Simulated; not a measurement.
## LuVO4, one structure, two calculations

Cell: a COD entry (listed for 873 K), ions relaxed with PBE at fixed cell.

Space group I4_1/amd:1 (No. 141); a = 7.0367, c = 6.2718 Å.

```
site  Wyckoff  site symmetry       x       y       z
  Lu       4a           -4m2  0.0000  0.5000  0.2500
   V       4b           -4m2  0.0000  0.0000  0.5000
   O      16h            .m.  0.0000  0.1875  0.3252
```

One atom of each set is listed; the run and its k-mesh use a cell of 12 atoms with edges of 5.88, 5.88, 5.88 Å.

First run. Level of theory: DFT, PBE, plane waves and PAW, scalar-relativistic, 420 eV cutoff, Γ-centred 5×5×5 k-points, Fermi–Dirac smearing 0.02 eV.

```json
{"site": "Lu", "V_zz (10²¹ V/m²)": "14.43", "η": "0.00"}
{"site": "V", "V_zz (10²¹ V/m²)": "-3.39", "η": "0.00"}
{"site": "O", "V_zz (10²¹ V/m²)": "-2.02", "η": "0.88"}
```

Second run. The same atoms and settings, except that the functional is r2SCAN and the cutoff is 500 eV.

Question: Given the first result, estimate the second.

Answer: 

| site | V_zz | η | change of V_zz |
| --- | --- | --- | --- |
| Lu | 14.59 | 0.00 | +0.16 |
| V | -3.51 | 0.00 | -0.12 |
| O | 2.14 | 0.88 | – |

The largest change of V_zz along a kept axis is on Lu, from 14.43 to 14.59. In per cent, |V_zz| changes by +1 on Lu, +4 on V (all sites that start above 0.5, bar those whose gradient vanishes or changes sign or whose main axis turns by over 40°). On O the largest principal value lies along another axis in the second run, so the two V_zz can't be compared directly.

Without spin–orbit coupling the gradients at and beside Lu can be off by some per cent, at some sites by more.
For the second run: The largest force is 0.3 eV/Å, so the atoms aren't at the calculated equilibrium and relaxing them would move these values.

Run times: of two timed runs behind this (inputs of 12 atoms), the shorter needed 50 s of wall time and the longer 64 s, on one thread of Arm Neoverse V1. Launch command: `dft run input.yaml --threads 1 --pin off --max-ram 2560MiB --backend cpu --events-out ev --progress --plain --runs-dir out`. The hosts were shared, so the times are rough. The program was a development build.
